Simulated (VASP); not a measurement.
# MgTe, equation of state: which settings are enough?

MgTe, F-43m (no. 216), 2 atoms in the cell. RevPBE; PAW potentials Te, Mg (PBE set). VASP 6.6.1.

Wanted: equilibrium volume within 0.05 %; bulk modulus within 0.4 %.

What the run is for: equation of state.

The series start from Plane-wave cutoff (eV): 260; k-point mesh: 6 × 6 × 6; Volumes: 5 from 0.92 to 1.08; Precision mode (PREC): Accurate; Aspherical gradient terms in the spheres (LASPH): yes; Electronic threshold (eV): 1e-6. Each series keeps the choices made before it, and each single choice may use up half of a tolerance. Times cover all steps of a run.

## Plane-wave cutoff (eV)

| Plane-wave cutoff (eV) | Equilibrium volume (Å³/atom) | Bulk modulus (GPa) |
|---|---|---|
| 160 | 35.4 | 31.48 |
| 200 | 35.37 | 32.11 |
| 230 | 35.35 | 32.09 |
| 260 | 35.35 | 32.13 |
| 300 | 35.34 | 32.06 |
| 350 | 35.34 | 32.08 |
| 420 | 35.34 | 32.11 |
| 500 | 35.34 | 32.11 |
| 620 (reference) | 35.33 | 32.12 |

## k-point mesh

| k-point mesh | Equilibrium volume (Å³/atom) | Bulk modulus (GPa) |
|---|---|---|
| 2 × 2 × 2 | 38.07 | 28.66 |
| 3 × 3 × 3 | 35.86 | 31.58 |
| 4 × 4 × 4 | 35.45 | 32.08 |
| 5 × 5 × 5 | 35.36 | 32.07 |
| 6 × 6 × 6 | 35.34 | 32.06 |
| 8 × 8 × 8 | 35.34 | 32.08 |
| 9 × 9 × 9 (reference) | 35.34 | 32.08 |

## Volumes

| Volumes | Equilibrium volume (Å³/atom) | Bulk modulus (GPa) | Time (s) |
|---|---|---|---|
| 5 from 0.88 to 1.12 | 35.34 | 32.07 | 20 |
| 5 from 0.92 to 1.08 | 35.34 | 32.06 | 19 |
| 7 from 0.91 to 1.09 (reference) | 35.34 | 32.08 | 26 |

## Precision mode (PREC)

| Precision mode (PREC) | Equilibrium volume (Å³/atom) | Bulk modulus (GPa) | Time (s) |
|---|---|---|---|
| SingleN | 35.41 | 31.13 | 12 |
| Normal | 35.34 | 32.09 | 13 |
| Accurate (reference) | 35.34 | 32.07 | 20 |

## Aspherical gradient terms in the spheres (LASPH)

| Aspherical gradient terms in the spheres (LASPH) | Equilibrium volume (Å³/atom) | Bulk modulus (GPa) | Time (s) |
|---|---|---|---|
| yes | 35.34 | 32.09 | 13 |
| no | 35.34 | 32.08 | 9.3 |

## Electronic threshold (eV)

| Electronic threshold (eV) | Equilibrium volume (Å³/atom) | Bulk modulus (GPa) | Time (s) |
|---|---|---|---|
| 0.001 | 35.34 | 32.09 | 11 |
| 0.0001 | 35.34 | 32.2 | 11 |
| 1e-5 | 35.34 | 32.08 | 14 |
| 1e-6 | 35.34 | 32.09 | 13 |
| 1e-7 (reference) | 35.34 | 32.09 | 16 |

## Question

The rows run from the loosest to the tightest (no order: aspherical gradient terms in the spheres). For each series: choose the loosest value from which every tighter one stays within half of the tolerance; where there is no order, keep the first row unless others stay within half of the tolerance and take at least 30 % less time, and then take the fastest.

## Answer

- Plane-wave cutoff (eV): 300
- k-point mesh: 6 × 6 × 6
- Volumes: 5 from 0.88 to 1.12
- Precision mode (PREC): Normal
- Aspherical gradient terms in the spheres (LASPH): yes
- Electronic threshold (eV): 1e-5

## All choices together

| Input | Equilibrium volume (Å³/atom) | Bulk modulus (GPa) | Time (s) |
|---|---|---|---|
| the program's defaults (naive) | 35.48 | 32.2 | 3.8 |
| chosen settings | 35.34 | 32.08 | 14 |
| reference settings throughout | 35.33 | 32.12 | 119 |

The tolerance is met.

## The input

INCAR:
```
ALGO = Normal ; EDIFF = 1E-5
EFERMI = MIDGAP ; ENCUT = 300
GGA = RE ; GGA_COMPAT = False
ISIF = 2 ; ISMEAR = 0
LASPH = True ; LCHARG = False
LREAL = False ; LWAVE = False
NELM = 120 ; NSW = 0
PREC = Normal ; SIGMA = 0.03
```

KPOINTS:
```
Automatic mesh
0
Gamma
  6 6 6
  0 0 0
```

POSCAR.step1:
```
MgTe
1.0
    0.0000000000      3.0971726686      3.0971726686
    3.0971726686      0.0000000000      3.0971726686
    3.0971726686      3.0971726686      0.0000000000
Te Mg
1 1
Direct
    0.2500000000      0.2500000000      0.2500000000
    0.0000000000      0.0000000000      0.0000000000
```

POSCAR.step2:
```
MgTe
1.0
    0.0000000000      3.1660211513      3.1660211513
    3.1660211513      0.0000000000      3.1660211513
    3.1660211513      3.1660211513      0.0000000000
Te Mg
1 1
Direct
    0.2500000000      0.2500000000      0.2500000000
    0.0000000000      0.0000000000      0.0000000000
```

POSCAR.step3:
```
MgTe
1.0
    0.0000000000      3.2319988239      3.2319988239
    3.2319988239      0.0000000000      3.2319988239
    3.2319988239      3.2319988239      0.0000000000
Te Mg
1 1
Direct
    0.2500000000      0.2500000000      0.2500000000
    0.0000000000      0.0000000000      0.0000000000
```

POSCAR.step4:
```
MgTe
1.0
    0.0000000000      3.2953874429      3.2953874429
    3.2953874429      0.0000000000      3.2953874429
    3.2953874429      3.2953874429      0.0000000000
Te Mg
1 1
Direct
    0.2500000000      0.2500000000      0.2500000000
    0.0000000000      0.0000000000      0.0000000000
```

POSCAR.step5:
```
MgTe
1.0
    0.0000000000      3.3564269661      3.3564269661
    3.3564269661      0.0000000000      3.3564269661
    3.3564269661      3.3564269661      0.0000000000
Te Mg
1 1
Direct
    0.2500000000      0.2500000000      0.2500000000
    0.0000000000      0.0000000000      0.0000000000
```

Commands (each step's output is kept before the next begins):
```
cat potpaw_PBE.64/Te/POTCAR potpaw_PBE.64/Mg/POTCAR > POTCAR
cp POSCAR.step1 POSCAR
mpirun -np 1 vasp_std > vasp.out
cp POSCAR.step2 POSCAR
mpirun -np 1 vasp_std > vasp.out
cp POSCAR.step3 POSCAR
mpirun -np 1 vasp_std > vasp.out
cp POSCAR.step4 POSCAR
mpirun -np 1 vasp_std > vasp.out
cp POSCAR.step5 POSCAR
mpirun -np 1 vasp_std > vasp.out
```

The chosen input took VASP 6.6.1 14 s on 1 core (Intel Xeon 6975P-C (Granite Rapids)), a shared host.

## An input that fails: cutoff far too low, on coarse grids (PREC = Low)

It runs to its end, but against the unchanged starting input it is off by 0.39 % in the equilibrium volume, 8.6 % in the bulk modulus.

Changes against the starting input:
```
(all steps)
- PREC = Accurate
- NELM = 120
- ENCUT = 260
+ PREC = Low
+ NELM = 60
+ ENCUT = 120
```
